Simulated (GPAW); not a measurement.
# Al (Fm-3m) in GPAW: settings compared, part 2 of 2

GPAW 26.7.0.

## Step 4: Band structure, PBE

File run.py:

```python
from ase import Atoms
from ase.dft.bandgap import bandgap
from ase.io import write
from gpaw import GPAW

atoms = Atoms(['Al'],
              cell=[[0.0, 2.024805, 2.024805],
                    [2.024805, 0.0, 2.024805],
                    [2.024805, 2.024805, 0.0]],
              scaled_positions=[[0.0, 0.0, 0.0]],
              pbc=True)

calc = GPAW(mode='lcao',
            h=0.18,
            basis='dz(dzp)',
            xc='PBE',
            kpts={'size': (11, 11, 11), 'gamma': True},
            occupations={'name': 'fermi-dirac', 'width': 0.05},
            convergence={'density': 1e-05, 'energy': 1e-05},
            maxiter=150,
            txt='gpaw.txt')
atoms.calc = calc
energy = atoms.get_potential_energy()
forces = atoms.get_forces()
calc.write('gs.gpw')
write('result.traj', atoms)
print(f'Energy: {energy:.6f} eV')
print('Forces (eV/A):')
print(forces.round(4))
print('Fermi level:', round(calc.get_fermi_level(), 4), 'eV')
print(f'Gap: {bandgap(calc)[0]:.4f} eV, direct: {bandgap(calc, direct=True)[0]:.4f} eV')

path = atoms.cell.bandpath('GXWKGLUWLK,UX', npoints=80, eps=1e-4)
bs_calc = calc.fixed_density(kpts=path, symmetry='off', txt='bands.txt')
bs = bs_calc.band_structure()
bs.write('bs.json')
print(f'Gap on the path: {bandgap(bs_calc)[0]:.4f} eV')
```

Potentials or basis: GPAW PAW data sets (gpaw-data 1.2.1), lcao:dz(dzp).

The run is started by

```
OMP_NUM_THREADS=1 python run.py
```

gpaw.txt:

```text
__  _  _
 | _ |_)|_||  |
 |__||  | ||/\| - 26.7.0

Input parameters:
  mode=LCAO(),
  basis={'default': 'dz(dzp)'},
  convergence={'density': 1e-05, 'energy': 1e-05},
  h=0.18,
  kpts=MonkhorstPack(size=(11, 11, 11), gamma=True),
  maxiter=150,
  occupations=Occupations(name='fermi-dirac', width=0.05),
  xc=XC(name='PBE')

       Al

Atoms  # Å, Bohr magnetons
|   | symbol |        x |        y |        z |    initial magnetic moments |
|---|--------|----------|----------|----------|-----------------------------|
| 0 |     Al | 0.000000 | 0.000000 | 0.000000 | ( 0.0000,  0.0000,  0.0000) |

Unit cell  # Å
| periodic |        x |        y |        z |  lengths |    angles |
|----------|----------|----------|----------|----------|-----------|
|      yes | 0.000000 | 2.024805 | 2.024805 | 2.863507 | 60.000000 |
|      yes | 2.024805 | 0.000000 | 2.024805 | 2.863507 | 60.000000 |
|      yes | 2.024805 | 2.024805 | 0.000000 | 2.863507 | 60.000000 |

Number of symmetries: 48
Symmetry operations  # r_c * U_cc + t_c -> r_c
[... 335 lines left out ...]
- Maximum integral of absolute [eigenst]ate change: 4e-08 eV^2 / valence electron
maximum number of iterations: 150

SCF iterations
|iter     | |      energy | eigst |  dens |
|---------|-|-------------|-------|-------|
|iter:   1| |   -3.474172 |      c|       |
|iter:   2| |   -3.473866 |      c| -1.00 |
|iter:   3| |   -3.471074 |      c| -1.02 |
|iter:   4| |   -3.470882 |      c| -1.55 |
|iter:   5| |   -3.470883 |      c| -3.18 |
|iter:   6| |   -3.470883c|      c| -3.62 |
|iter:   7| |   -3.470883c|      c| -5.41c|

Converged in 7 steps
Energy contributions relative to reference atoms: (reference = -6603.423265)

Energy contributions:
  Kinetic:           6.579974
  Coulomb:          -4.261723
  Zero:             -0.006014
  External:          0.000000
  Xc:               -5.781501
  Entropy:          -0.003238
  Spinorbit:         0.000000
  ----------------------------
  Free energy:      -3.472502
  Extrapolated:     -3.470883

dipole moment: (-6.969120, -6.969120, -6.969120)  # |e|*Ang

Fermi level: 7.357
Eigenvalues  # (at kpt = [0.000, 0.000, 0.000])
| band index |      eig [eV] | occ [0-2] |
|------------|---------------|-----------|
|          0 |        -3.967 |     2.000 |
|          1 |        21.519 |     0.000 |
|          2 |        21.519 |     0.000 |
|          3 |        21.519 |     0.000 |

No gap
No difference between direct/indirect transitions

Forces  # eV/Ang
|       x |        y |        z |
|---------|----------|----------|
| 0.00000 | -0.00000 | -0.00000 |  # Al   0

# Writing to gs.gpw (mode='')
```

bands.txt:

```text
convergence criteria:
- Maximum integral of absolute [eigenst]ate change: 4e-08 eV^2 / valence electron
maximum number of iterations: 150

SCF iterations
|iter     | |      energy | eigst |  dens |
|---------|-|-------------|-------|-------|
|iter:   1| |             |      c|       |
[... 80 lines left out ...]
         [0.43055556, 0.43055556, 0.63888889],
         [0.41666667, 0.41666667, 0.66666667],
         [0.40277778, 0.40277778, 0.69444444],
         [0.38888889, 0.38888889, 0.72222222],
         [0.375     , 0.375     , 0.75      ],
         [0.625     , 0.25      , 0.625     ],
         [0.59375   , 0.1875    , 0.59375   ],
         [0.5625    , 0.125     , 0.5625    ],
         [0.53125   , 0.0625    , 0.53125   ],
         [0.5       , 0.        , 0.5       ]])),
  maxiter=150,
  occupations=Occupations(name='fermi-dirac', width=0.05),
  symmetry=Symmetry(point_group=False, time_reversal=False),
  xc=XC(name='PBE')
```

The run converged, but some of its settings lie outside the range that counts as converged, so its numbers aren't taken as properties of the crystal.

Results:

| Item | Value |
| --- | --- |
| Free energy | -3.4725 eV |
| Band gap along the path | none (metal or under the smearing width) |

Caveat: the real-space grid adds noise to forces; the basis of atomic orbitals isn't converged, which shifts pressures, moduli and gaps.

## Step 5: Equation of state, r2SCAN

File run.py:

```python
from ase import Atoms
from ase.eos import EquationOfState
from ase.io import Trajectory
from ase.units import GPa
from gpaw import GPAW, PW

atoms = Atoms(['Al'],
              cell=[[0.0, 2.024805, 2.024805],
                    [2.024805, 0.0, 2.024805],
                    [2.024805, 2.024805, 0.0]],
              scaled_positions=[[0.0, 0.0, 0.0]],
              pbc=True)

traj = Trajectory('eos.traj', 'w')
volumes, energies = [], []
for x in [0.94, 0.96, 0.98, 1.0, 1.02, 1.04, 1.06]:
    a = atoms.copy()
    a.set_cell(atoms.cell * x**(1 / 3), scale_atoms=True)
    calc = GPAW(mode=PW(600),
                xc='MGGA_X_R2SCAN+MGGA_C_R2SCAN',
                kpts={'size': (11, 11, 11), 'gamma': True},
                occupations={'name': 'fermi-dirac', 'width': 0.05},
                nbands=7,
                convergence={'density': 1e-05, 'energy': 1e-05},
                maxiter=150,
                txt=f'eos-{x:.2f}.txt')
    a.calc = calc
    energies.append(a.get_potential_energy(force_consistent=True))
    volumes.append(a.get_volume())
    p = -a.get_stress()[:3].mean() / GPa
    calc.write(f'eos-{x:.2f}.gpw')
    traj.write(a)
    print(f'{x:.2f} {volumes[-1]:10.4f} A^3 {energies[-1]:14.6f} eV {p:9.3f} GPa', flush=True)

v0, e0, B = EquationOfState(volumes, energies, eos='birchmurnaghan').fit()
print(f'V0 = {v0:.4f} A^3, E0 = {e0:.6f} eV, B0 = {B / GPa:.2f} GPa')
```

Potentials or basis: GPAW PAW data sets (gpaw-data 1.2.1), pw.

The run is started by

```
OMP_NUM_THREADS=1 python run.py
```

The run converged. Its results:

```
Equilibrium volume : 15.97 Å³/atom (rough: see the caveat)
Bulk modulus       : 91 GPa (rough)
```

Energy against volume, from the lowest point:
| volume (Å³/atom) | energy (meV/atom) |
| --- | --- |
| 15.607 | 2.38 |
| 15.939 | 0.00 |
| 16.271 | 1.60 |
| 16.603 | 6.75 |
| 16.935 | 15.08 |
| 17.267 | 26.29 |
| 17.599 | 40.05 |

Caveat: the PAW data sets were made with another functional, which shifts forces and pressure a little.
